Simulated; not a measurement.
## CrN under changes of volume

One of the cells (7.972 Å³/atom); the others are scaled copies at fixed shape and fractional positions:

```xyz
2
Lattice="2.6718 0.0000 0.0000 -1.3359 2.3138 0.0000 0.0000 0.0000 2.5789" Properties=species:S:1:pos:R:3 pbc="T T T"
Cr    1.3359    0.7713    1.2895
N     0.0000    1.5426    0.0000
```

The cell comes from a database or a generator and needn't be the stable form of this composition.

```yaml
Program: an electronic-structure code
Functional: r2SCAN
Potentials_or_basis: built-in PAW
Cutoff: "500 eV (not typed: the program's choice for these potentials)"
k_mesh: 11 × 11 × 10
Occupations: fermi-dirac, width 0.05 eV
Spin: collinear spin, ferromagnetic start
Starting_moments: "[3.0, 0.0] μB"
```

| volume (Å³/atom) | energy over the lowest point (meV/atom) | pressure (GPa) | moment (μB per cell) |
| --- | --- | --- | --- |
| 7.493 | ? | ? | ? |
| 7.653 | 14.35 | 15.6 | 0.34 |
| 7.812 | 3.15 | 7.0 | 0.39 |
| 7.972 | 0.00 | -0.6 | 0.45 |
| 8.131 | 4.00 | -7.3 | 0.50 |
| 8.290 | 14.42 | -13.2 | 0.57 |
| 8.450 | 30.29 | -17.8 | 0.69 |

Question: What does the run at 7.493 Å³/atom give?

Answer: Energy over the lowest point 34.50 meV/atom; pressure 25.2 GPa; moment 0.29 μB per cell.

Worked out: A Birch-Murnaghan fit of order 3 (a polynomial in V^(-2/3)) to the other rows has its minimum at 7.96 Å³/atom with B0 = V·E''(V) = 363 GPa and B' = 5.4 at fixed shape and positions, which overstates the stiffness. It gives 34.97 meV/atom at 7.493 Å³/atom, against the run's 34.50, and -dE/dV = 25.7 GPa, against 25.2. A parabola through the other rows of the moment, of slope 0.114 μB per Å³/atom there, extrapolates to 0.32 μB, against the run's 0.29.

Energies are extrapolated to zero smearing.

Caveats: the magnetic or orbital state may not be the lowest; the PAW data sets come from PBE, with cores solved anew for the run's functional, which leaves a small shift of forces and pressure; a cell with one magnetic atom can't hold antiferromagnetic order, which such compounds often take (some runs); the starting moments weren't kept (some runs).

Run times: 7 timed runs behind this (r2SCAN single point; inputs of 2 atoms) took 13 to 16 s of wall time each (median 14 s), on 2 threads of Arm Neoverse V1. Launch command: `dft run input.yaml --threads 2 --pin off --max-ram 5632MiB --backend cpu --events-out ev --progress --plain --runs-dir out`. The hosts were shared, and the program was a development build.
